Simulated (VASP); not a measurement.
Set up this calculation in VASP 6.6.1, as the native input.

```
Task                   : single point
Functional             : RPBE
Potentials or basis    : VASP PAW PBE potentials, release 64 (Pt, Ni)
Cutoff                 : 500 eV
k mesh                 : 10 × 10 × 8
Occupations            : gaussian, width 0.05 eV
Spin                   : collinear spin, ferromagnetic start
Starting moments       : [0.0, 1.0] μB
Further INCAR settings : ALGO = Fast; EDIFF = 1e-07
```

The structure of NiPt lies in POSCAR:

```
NiPt
1.0
    2.7099397941      0.0000000000      0.0000000000
    0.0000000000      2.7099397941      0.0000000000
    0.0000000000      0.0000000000      3.5783200000
Pt Ni
1 1
Direct
    0.0000000000      0.0000000000      0.0000000000
    0.5000000000      0.5000000000      0.5000000000
```

The cell comes from a database or a generator and needn't be the stable form of this composition.

One way to write it, as run:

INCAR

```
SYSTEM = NiPt
  ALGO = Fast
  EDIFF = 1E-7
  ENCUT = 500
  GGA = RP
  ISIF = 2
  ISMEAR = 0
  ISPIN = 2
  LASPH = .TRUE.
  LCHARG = .FALSE.
  LMAXMIX = 4
  LORBIT = 11
  LREAL = .FALSE.
  LWAVE = .FALSE.
  MAGMOM = 0 1
  NELM = 100
  PREC = Accurate
  SIGMA = 0.05
```

KPOINTS

```
k-points
0
G
  10 10 8
  0 0 0
```

Potentials or basis: VASP PAW PBE potentials, release 64 (Pt, Ni).

Run with:

```console
$ cat potpaw_PBE.64/Pt/POTCAR potpaw_PBE.64/Ni/POTCAR > POTCAR
$ mpirun -np 1 vasp_std > vasp.out
```

Results of the run:

| Property | Result |
| --- | --- |
| Pressure | 9.3 GPa |
| Band gap on the k mesh | none (metal or under the smearing width) |
| Net moment | 1.11 μB per cell |
| Site moments | Pt +0.37; Ni +0.75 μB |
| Valence electrons inside the program's atomic spheres | Pt 9.40; Ni 9.20 |

Caveat: the PAW data sets were made with another functional, which shifts forces and pressure a little.

It took 37 s on 1 thread of Intel(R) Xeon(R) 6975P-C (Granite Rapids), on a shared host, peak memory 0.19 GiB.
